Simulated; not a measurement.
Input and command of a calculation (plane waves; scalar-relativistic PAW potentials unless the input names others):

```yaml
crystal:
  lattice:
    - [-3.4615316078, 0.0, 0.0]
    - [-1.7307658039, -2.9977743083, 0.0]
    - [0.0, 0.0, 26.8766600497]
  atoms:
    - { symbol: Sc, position: [0.6666666667, 0.6666666667, 0.2105070624] }
    - { symbol: Sc, position: [1.0, 0.0, 0.8647713944] }
    - { symbol: Sc, position: [0.3333333333, 0.3333333333, 0.5376392284] }
    - { symbol: Sc, position: [0.6666666667, 0.6666666667, 0.7708567223] }
    - { symbol: Sc, position: [1.0, 0.0, 0.4437245563] }
    - { symbol: Sc, position: [0.3333333333, 0.3333333333, 0.1165923903] }
    - { symbol: Cl, position: [0.6666666667, 0.6666666667, 0.3837018475] }
    - { symbol: Cl, position: [1.0, 0.0, 0.0565696815] }
    - { symbol: Cl, position: [0.3333333333, 0.3333333333, 0.7108340135] }
    - { symbol: Cl, position: [0.6666666667, 0.6666666667, 0.5976619373] }
    - { symbol: Cl, position: [1.0, 1.0, 0.2705297713] }
    - { symbol: Cl, position: [0.3333333333, 0.3333333333, 0.9247941032] }
basis:
  ecutwfc: 420
kpoints:
  mp_grid: { grid: [15, 15, 2] }
hamiltonian:
  xc: pbe
  dispersion: d3bj
scf:
  occupations: { method: gaussian, width: 0.15 }
  max_iter: 75
output:
  forces: true
  eigenvalues: true
  stress: true
total_charge: -6
```

```bash
dft run input.yaml --threads 2 --pin off --max-ram 5120MiB --backend cpu --events-out ev --progress --plain --runs-dir out
```

Abridged log:
```
Basis set: ecut = 420 eV, 5471 PW (Γ), exchange–correlation on 48×48×360 points (8 copies of the dense FFT grid, shifted against one another)
Bands: 69, of which v1, the nominal top of the filled ones, is band 57 counted from 1 (56 counted from 0)
Symmetry: 12 space group operations
k-points: 54 of 450
SCF iter   1: F=—  HF=-19288.805572 eV  |F-HF|=—  |Δ(HF+E_count)|=         —  Δρ=1.12e-1  dr2=1.38e3  ethr=1.77e-3  ⟨swp⟩=10.5  Hψ=18411  notcnv=0
SCF iter   2: F=—  HF=-19363.177648 eV  |F-HF|=—  |Δ(HF+E_count)|=    7.44e1  Δρ=3.85e-1  dr2=5.46e3  ethr=1.77e-3  ⟨swp⟩=18.9  Hψ=50414  notcnv=0  defer=156  recentre
SCF iter   3: F=—  HF=-19277.174926 eV  |F-HF|=—  |Δ(HF+E_count)|=    8.60e1  Δρ=8.42e-2  dr2=1.80e2  ethr=1.77e-3  ⟨swp⟩=13.2  Hψ=25790  notcnv=1  defer=248
SCF iter   4: F=—  HF=-19268.931317 eV  |F-HF|=—  |Δ(HF+E_count)|=    8.24e0  Δρ=5.06e-2  dr2=8.11e1  ethr=1.77e-3  ⟨swp⟩=10.7  Hψ=14474  notcnv=0  defer=201
SCF iter   5: F=—  HF=-19263.605915 eV  |F-HF|=—  |Δ(HF+E_count)|=    5.33e0  Δρ=2.74e-2  dr2=1.27e1  ethr=1.77e-3  ⟨swp⟩=9.2  Hψ=13302  notcnv=0  defer=194
SCF iter   6: F=—  HF=-19261.939425 eV  |F-HF|=—  |Δ(HF+E_count)|=    1.67e0  Δρ=1.11e-2  dr2=4.00e0  ethr=1.77e-3  ⟨swp⟩=6.9  Hψ=9424  notcnv=0  defer=197
SCF iter   7: F=—  HF=-19261.665207 eV  |F-HF|=—  |Δ(HF+E_count)|=   2.74e-1  Δρ=3.29e-3  dr2=6.21e-2  ethr=1.77e-3  ⟨swp⟩=7.1  Hψ=8165  notcnv=0  defer=189
SCF iter   8: F=—  HF=-19261.664867 eV  |F-HF|=—  |Δ(HF+E_count)|=   3.40e-4  Δρ=1.19e-3  dr2=3.60e-2  ethr=5.45e-5  ⟨swp⟩=3.4  Hψ=6456  notcnv=0  defer=159
SCF iter   9: F=—  HF=-19261.663198 eV  |F-HF|=—  |Δ(HF+E_count)|=   1.67e-3  Δρ=6.34e-4  dr2=1.32e-2  ethr=3.16e-5  ⟨swp⟩=1.5  Hψ=3997  notcnv=0  defer=153
SCF iter  10: F=—  HF=-19261.662232 eV  |F-HF|=—  |Δ(HF+E_count)|=   9.66e-4  Δρ=2.02e-4  dr2=1.11e-3  ethr=1.16e-5  ⟨swp⟩=2.1  Hψ=4846  notcnv=0  defer=152
SCF iter  11: F=—  HF=-19261.662204 eV  |F-HF|=—  |Δ(HF+E_count)|=   2.74e-5  Δρ=5.67e-5  dr2=1.26e-5  ethr=9.78e-7  ⟨swp⟩=2.3  Hψ=4069  notcnv=0  defer=152
SCF iter  12: F=—  HF=-19261.662324 eV  |F-HF|=—  |Δ(HF+E_count)|=   1.20e-4  Δρ=1.67e-5  dr2=1.68e-6  ethr=1.11e-8  ⟨swp⟩=3.8  Hψ=6160  notcnv=0  defer=153
SCF iter  13: F=—  HF=-19261.662325 eV  |F-HF|=—  |Δ(HF+E_count)|=   3.16e-7  Δρ=8.22e-6  dr2=4.53e-7  ethr=1.47e-9  ⟨swp⟩=2.6  Hψ=6561  notcnv=0  defer=153
SCF iter  14: F=-19261.662325 eV  HF=-19261.662325 eV  |F-HF|=1.81e-8  |Δ(HF+E_count)|=   1.34e-8  Δρ=1.86e-6  dr2=2.53e-8  ethr=8.77e-11  ⟨swp⟩=21.7  Hψ=25612  notcnv=0
SCF 1 converged in 14 iterations: F = -19261.662325 eV  dr2 = 2.53e-8
SCF converged after 14 iterations
Free energy (F): -19261.662325 eV
Harris-Foulkes:  -19261.662325 eV  (|F-HF|=1.81e-8)
Internal energy: -19261.600310 eV  (E = F + TS)
E sigma→0 (E₀):  -19261.631317 eV
Entropy (-TS):   -0.062015 eV (-5.168 meV/atom)
Fermi energy:    9.543177 eV
  E_disp       = -3.482445  (pairwise vdW)
--- Forces (eV/Å), atoms counted from 1 ---
  atom   1  Sc     0.00000000     0.00000000    -1.48174074
  atom   2  Sc     0.00000000     0.00000000    -1.47475730
  atom   3  Sc     0.00000000     0.00000000    -1.51229065
  atom   4  Sc     0.00000000     0.00000000     1.48174074
  atom   5  Sc     0.00000000     0.00000000     1.51229065
  atom   6  Sc     0.00000000     0.00000000     1.47475730
  atom   7  Cl     0.00000000     0.00000000    -0.87093743
  atom   8  Cl     0.00000000     0.00000000    -1.09305427
  atom   9  Cl     0.00000000     0.00000000    -0.86074632
  atom  10  Cl     0.00000000     0.00000000     0.87093743
  atom  11  Cl     0.00000000     0.00000000     0.86074632
  atom  12  Cl     0.00000000     0.00000000     1.09305427
--- Stress (GPa, compression-positive) ---
      -10.352243       0.000000       0.000000
        0.000000     -10.352243       0.000000
        0.000000       0.000000      -8.987829
  P = ⅓ Tr σ = -9.8974 GPa (-98.974 kbar)
```

What is wrong with this input?

The fault is a net charge on a solid that should be neutral, 6 electrons a cell too many, offset by a uniform background, so that energy and pressure hang on that convention (total_charge: not typed → -6, the first being the value of the sound run). Setting it back cures it. The run converged all the same, with a total energy on another zero, pressure -9.90 GPa (with the neutralising background of the charged cell), largest force 1.512 eV/Å, no gap on the mesh, so convergence alone doesn't show that an input is right. A reference run from the same start on usual settings converged with pressure 0.00 GPa, largest force 0.120 eV/Å, no gap on the mesh.

It took 77 s on 2 threads of Arm Neoverse V1, on a shared host, peak memory 1 GiB.